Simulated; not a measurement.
## Pb2Au: distorted cells

Method: DFT PBE, scalar-relativistic, plane waves, PAW.

Settings: cutoff 420 eV, Γ-centred mesh 8×8×8 on the computed 6-atom cell, Gaussian smearing of 0.10 eV; no spin polarisation.

Reference cell:

```xyz
6
Lattice="-3.7107 3.7159 2.8576 3.7107 -3.7159 2.8576 3.7107 3.7159 -2.8576" Properties=species:S:1:pos:R:3 pbc="T T T"
Pb    1.1841    1.1865    0.0000
Pb   -1.1841    1.1865    2.8576
Pb    4.8948    2.5293    0.0000
Pb    2.5265    2.5293    2.8576
Au    0.0000    3.7159    1.4288
Au    3.7107    0.0000    1.4288
```

Each variant moves atoms of this cell by the vectors given, if any (Å), and then applies a symmetric strain (tensor components, Cartesian axes). The reference cell isn't relaxed at this level. Energies are per atom at zero smearing, counted from the reference cell. Pressure is positive in compression.

1. strain (xx yy zz yz xz xy, %) -0.13 -2.04 -1.22 0.00 0.00 0.00; moves: Pb1 (-0.106, -0.061, 0.000); Pb2 (0.106, -0.061, 0.000); Pb3 (-0.106, 0.061, 0.000); Pb4 (0.106, 0.061, 0.000)
2. strain (xx yy zz yz xz xy, %) 3.96 2.53 4.11 0.00 0.00 0.00; moves: Pb1 (0.129, 0.118, 0.145); Pb2 (-0.129, 0.118, 0.145); Pb3 (0.129, -0.118, 0.145); Pb4 (-0.129, -0.118, 0.145); Au5 (0.000, 0.000, -0.290); Au6 (0.000, 0.000, -0.290)
3. strain (xx yy zz yz xz xy, %) 0.06 7.78 3.49 0.00 0.00 0.00; moves: Pb1 (0.013, -0.034, 0.000); Pb2 (-0.013, -0.034, 0.000); Pb3 (0.013, 0.034, 0.000); Pb4 (-0.013, 0.034, 0.000)
4. strain (xx yy zz yz xz xy, %) 4.45 0.61 2.77 0.00 0.00 0.00; moves: Pb1 (0.053, 0.110, 0.000); Pb2 (-0.053, 0.110, 0.000); Pb3 (0.053, -0.110, 0.000); Pb4 (-0.053, -0.110, 0.000)
5. strain (xx yy zz yz xz xy, %) -2.76 -3.54 2.85 0.00 0.00 0.00; moves: Pb1 (0.218, -0.215, 0.000); Pb2 (-0.218, -0.215, 0.000); Pb3 (0.218, 0.215, 0.000); Pb4 (-0.218, 0.215, 0.000)
6. strain (xx yy zz yz xz xy, %) -3.68 8.22 2.41 0.00 0.00 0.00; moves: Pb1 (-0.017, -0.072, 0.000); Pb2 (0.017, -0.072, 0.000); Pb3 (-0.017, 0.072, 0.000); Pb4 (0.017, 0.072, 0.000)

The reference cell has pressure 1.71 GPa, largest force 0.068 eV/Å and gap none (metal).

Q: Order the variants by energy, lowest first.

A: 6 (22.5 meV/atom), 4 (22.8 meV/atom), 3 (31.9 meV/atom), 1 (39.2 meV/atom), 2 (74.1 meV/atom), 5 (119.1 meV/atom). Neighbours within 1 meV/atom are level.

Q: Order them by pressure, highest first.

A: 5 (7.40 GPa), 1 (3.91 GPa), 2 (-1.50 GPa), 4 (-1.58 GPa), 6 (-1.86 GPa), 3 (-3.75 GPa).

Spin-orbit coupling is left out, which matters for the bands of heavy elements.

Timing: 7 timed runs behind this (PBE single point; inputs of 6 atoms) took 49 s to 1.7 min of wall time each (median 58 s), on one thread (processor not recorded). The program was a development build.
